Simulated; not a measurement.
# Ti2Ag: the effect of functional

The system is Ti2Ag, a slab with vacuum.

```
Ti Ag
1.0
     2.94533    0.00000    0.00000
     0.00000    2.94533    0.00000
     0.00000    0.00000   24.96781
Ti Ag
4 2
Direct
  0.00000 0.00000 0.30039
  0.00000 0.00000 0.46283
  0.50000 0.50000 0.53717
  0.50000 0.50000 0.69961
  0.50000 0.50000 0.38161
  0.00000 0.00000 0.61839
```

The cell isn't the ideal one: the (0 0 1) slab of Ti2Ag, cut from the database cell, not relaxed.

Alike in all runs:

| Quantity | Value |
| --- | --- |
| Program | unnamed code |
| Task | projected density of states |
| Potentials or basis | built-in PAW |
| k mesh | 9 × 9 × 1 |
| Occupations | fermi-dirac, width 0.05 eV |
| Spin | no spin polarisation |

| functional | cutoff | largest force (eV/Å) | work function (eV) |
| --- | --- | --- | --- |
| LDA | 420 eV (not typed: the program's choice for these potentials) | 0.61 | 4.17 |
| PBEsol | 420 eV (not typed: the program's choice for these potentials) | 0.39 | 3.98 |
| RPBE | 420 eV (not typed: the program's choice for these potentials) | 0.12 | 3.75 |
| revPBE | 420 eV (not typed: the program's choice for these potentials) | 0.12 | 3.76 |
| BLYP | 420 eV (not typed: the program's choice for these potentials) | ? | ? |
| r2SCAN | 500 eV (not typed: the program's choice for these potentials) | 0.20 | 3.89 |

Task: What does the run with functional BLYP give?

Result: Largest force 0.19 eV/Å; work function 3.59 eV.

Caveats: the PAW data sets come from PBE, with cores solved anew for the run's functional, which leaves a small shift of forces and pressure; the density of states is complete only up to the lowest level of the last band computed.

Runs at the PBE level aren't shown here.

Time and hardware: 6 timed runs behind this (inputs of 6 atoms) took 17 to 34 s of wall time each (median 18 s), on 4 threads of Arm Neoverse V2. Launch command: `dft run input.yaml --threads 4 --pin off --max-ram 11264MiB --backend cpu --events-out ev --progress --plain --runs-dir out`. The hosts were shared with other jobs. The program was a development build.
